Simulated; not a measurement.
# Trial inputs on SnTe

All trials start from this input:

```yaml
crystal:
  lattice:
    - [0.0, 3.611146, 3.611146]
    - [3.611146, 0.0, 3.611146]
    - [3.611146, 3.611146, 0.0]
  atoms:
    - { symbol: Sn, position: [0.0, 0.0, 0.0] }
    - { symbol: Te, position: [0.75, 0.75, 0.75] }
basis:
  ecutwfc: 420
kpoints:
  mp_grid: { grid: [4, 4, 4] }
hamiltonian:
  xc: pbe
scf:
  occupations: { method: gaussian, width: 0.1 }
output:
  forces: true
  stress: true
  eigenvalues: true
```

Command:

```bash
dft run input.yaml --threads 1 --pin off --max-ram 1331MiB --backend cpu --events-out ev --progress --plain --runs-dir out
```

The run converges in 7 SCF iterations on 8 irreducible k-points: pressure -0.28 GPa.

These settings were drawn at random to show what each does; none of the numbers is a converged property of the crystal. Each trial's input is given as a difference from the reference's; energies are extrapolated to zero smearing where there is one, and pressure is positive in compression. Charged cells sit in a uniform background, and their pressures hang on that convention.

Trial 1:

```diff
 crystal:
   lattice:
-    - [0.0, 3.611146, 3.611146]
-    - [3.611146, 0.0, 3.611146]
-    - [3.611146, 3.611146, 0.0]
+    - [0.0, 6.8240796558, 6.8240796558]
+    - [6.8240796558, 0.0, 6.8240796558]
+    - [6.8240796558, 6.8240796558, 0.0]
+total_charge: 1
 basis:
-  ecutwfc: 420
+  ecutwfc: 0
 scf:
+  max_iter: 66
```

The program refuses the input:

```text
Error: invalid value for `basis.ecutwfc`: must be finite and > 0; got 0 eV
```

Trial 2 (volume scaled):

```diff
 crystal:
   lattice:
-    - [0.0, 3.611146, 3.611146]
-    - [3.611146, 0.0, 3.611146]
-    - [3.611146, 3.611146, 0.0]
+    - [0.0, 3.6586665285, 3.6586665285]
+    - [3.6586665285, 0.0, 3.6586665285]
+    - [3.6586665285, 3.6586665285, 0.0]
+  symmetry: { time_reversal: false }
 basis:
-  ecutwfc: 420
+  ecutwfc: 290
 kpoints:
-  mp_grid: { grid: [4, 4, 4] }
+  mp_grid: { grid: [1, 1, 1] }
 hamiltonian:
+  dispersion: d4
 scf:
-  occupations: { method: gaussian, width: 0.1 }
+  occupations: { method: gaussian, width: 0.12 }
```

The program refuses the input:

```text
Error: inconsistent input (crystal.symmetry.time_reversal, crystal.symmetry.detect): time_reversal: false is refused where crystal.symmetry.detect is not typed false — with detection left on, false cannot take time reversal from the run: detection, or the section that takes its place, decides whether it is kept …
```

Next try, with these keys changed back:

```diff
 crystal:
   lattice:
-    - [0.0, 3.6586665285, 3.6586665285]
-    - [3.6586665285, 0.0, 3.6586665285]
-    - [3.6586665285, 3.6586665285, 0.0]
+    - [0.0, 3.611146, 3.611146]
+    - [3.611146, 0.0, 3.611146]
+    - [3.611146, 3.611146, 0.0]
```

The message stays the same; the change is kept.

Next try, with these keys changed back:

```diff
 crystal:
-  symmetry: { time_reversal: false }
```

The run converges in 8 SCF iterations on 1 irreducible k-point: pressure 13.38 GPa, gap on the sampled k-points 2.44 eV. It warns that the cutoff lies under the recommended one, 420 eV for these potentials.

Trial 3:

```diff
 scf:
-  occupations: { method: gaussian, width: 0.1 }
+  occupations: { method: tetrahedron, width: 0.05 }
+  max_iter: 66
```

The run converges in 7 SCF iterations on 8 irreducible k-points: energy 0.07 meV per atom below the reference, pressure -0.13 GPa, gap on the sampled k-points 0.09 eV. It warns that the printed bands weren't solved further after the SCF; that the smearing width isn't read; that forces and stress under tetrahedra may miss the energy's slope.

Trial 4:

```diff
 kpoints:
-  mp_grid: { grid: [4, 4, 4] }
+  mp_grid: { grid: [2, 2, 2] }
```

The run converges in 7 SCF iterations on 3 irreducible k-points: energy 150 meV per atom below the reference, pressure -1.22 GPa, gap on the sampled k-points 0.81 eV.

Trial 5:

```diff
 hamiltonian:
-  xc: pbe
+  xc: revpbe
```

The run converges in 7 SCF iterations on 8 irreducible k-points: pressure 0.54 GPa.

Trial 6:

```diff
 basis:
-  ecutwfc: 420
+  ecutrho_ratio: 6
 hamiltonian:
-  xc: pbe
+  xc: blyp
 output:
-  forces: true
+  forces: false
```

The run converges in 8 SCF iterations on 8 irreducible k-points: pressure 1.40 GPa.

Trial 7:

```diff
+total_charge: 0.1
 scf:
+  max_iter: 300
```

The run converges in 6 SCF iterations on 8 irreducible k-points: pressure -0.50 GPa (with the neutralising background of the charged cell), no gap.

Trial 8:

```diff
 crystal:
   lattice:
-    - [0.0, 3.611146, 3.611146]
-    - [3.611146, 0.0, 3.611146]
-    - [3.611146, 3.611146, 0.0]
+    - [0.0, 3.7723617378, 3.7723617378]
+    - [3.7723617378, 0.0, 3.7723617378]
+    - [3.7723617378, 3.7723617378, 0.0]
   atoms:
-    - { symbol: Te, position: [0.75, 0.75, 0.75] }
+    - { symbol: Te, position: [0.75, 0.75, 0.75], spin: 0.5 }
-basis:
-  ecutwfc: 420
+basis: {}
 kpoints:
-  mp_grid: { grid: [4, 4, 4] }
+  mp_grid: { kspacing: 1.2 }
 hamiltonian:
+  dispersion: none
+  pseudopotentials: { kind: nc }
 scf:
-  occupations: { method: gaussian, width: 0.1 }
+  occupations: { method: fermi_dirac, width: "300 K" }
+  lower_state_search: "off"
+  n_extra_bands: 0
+  max_iter: 55
 output:
+  populations: true
+magnetization:
+  spin_polarized: true
```

The program refuses the input:

```text
Error: inconsistent input (scf.n_extra_bands): n_bands = 15 cannot host the net starting moment |Σ_I m_I| = 0.5000 μB: with N_el = 30 the majority spin channel must hold (N_el + |M|)/2 = 15.2500 electrons at no more than one per band — at least 16 bands (15 bands cap the reachable moment at 2·n_bands − N_el = 0.0000 μB) …
```

Trial 9:

```diff
-basis:
-  ecutwfc: 420
+basis: {}
 hamiltonian:
+  pseudopotentials: { kind: nc }
```

The run converges in 7 SCF iterations on 8 irreducible k-points: at 1120 eV, the cutoff that these potentials take when none is typed, pressure -0.28 GPa.

Trial 10:

```diff
 kpoints:
-  mp_grid: { grid: [4, 4, 4] }
+  mp_grid: { grid: [2, 2, 2] }
 hamiltonian:
-  xc: pbe
+  xc: rpbe
 scf:
-  occupations: { method: gaussian, width: 0.1 }
+  occupations: { method: methfessel_paxton, width: 0.013 }
+  n_extra_bands: 3
+  mixing: { algorithm: msr1, beta: 0.097, ndim: 20 }
+  initial_density: { chi_scale: 0, normalization: atom }
+  max_iter: 60
```

The run converges in 8 SCF iterations on 3 irreducible k-points: pressure -0.27 GPa, gap on the sampled k-points 0.89 eV.